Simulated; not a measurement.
The system is HfPbO3.

```
CELL_PARAMETERS angstrom
4.15548 0.00000 0.00000
0.00000 4.15548 0.00000
0.00000 0.00000 4.15548
ATOMIC_POSITIONS crystal
Pb 0.00000 0.00000 0.00000
Hf 0.50000 0.50000 0.50000
O 0.50000 0.50000 0.00000
O 0.50000 0.00000 0.50000
O 0.00000 0.50000 0.50000
```

The cell comes from a database or a generator and needn't be the stable form of this composition.

```yaml
Program: an electronic-structure code
Task: relaxation of cell and atoms
Functional: PBEsol
Dispersion: D3(BJ)-ATM
Potentials_or_basis: built-in PAW
Cutoff: "420 eV (not typed: the program's choice for these potentials)"
k_mesh: 7 × 7 × 7
Occupations: fermi-dirac, width 0.05 eV
Spin: no spin polarisation
```

At the start: volume 14.35 Å³/atom.

How do energy, volume and symmetry change on relaxing?

It ends after 7 steps and the volume is 13.79 Å³/atom (-3.9 %); space group Pm-3m (No. 221, to 0.05 Å).

The path:
```tsv
step	energy change (eV)	largest force (eV/Å)	volume (Å³)
1	0.0000	0.0000	71.76
2	-0.0590	0.0000	67.67
3	-0.0693	0.0000	69.10
4	-0.0697	0.0000	69.02
5	-0.0614	0.0000	69.02
6	-0.0617	0.0000	68.93
7	-0.0613	0.0000	68.93
```

Final structure:
```
Pb Hf O
1.0
     4.10020    0.00000    0.00000
     0.00000    4.10020    0.00000
     0.00000    0.00000    4.10020
Pb Hf O
1 1 3
Direct
  0.00000 0.00000 0.00000
  0.50000 0.50000 0.50000
  0.50000 0.50000 0.00000
  0.50000 0.00000 0.50000
  0.00000 0.50000 0.50000
```

Caveat: the plane-wave basis is chosen anew once the cell has moved, so the energies of steps on either side of that aren't comparable; the pressure holds a Pulay correction of +0.6 GPa for the finite cutoff; the PAW data sets come from PBE, with cores solved anew for the run's functional, which leaves a small shift of forces and pressure.

The run behind this (5 atoms in its input) took 15 s of wall time on 2 threads of Arm Neoverse V2, with a peak memory of 0.4 GiB. The command was `dft run input.yaml --threads 2 --pin off --max-ram 5632MiB --backend cpu --events-out ev --progress --plain --runs-dir out`. The host was shared, and the program was a development build.
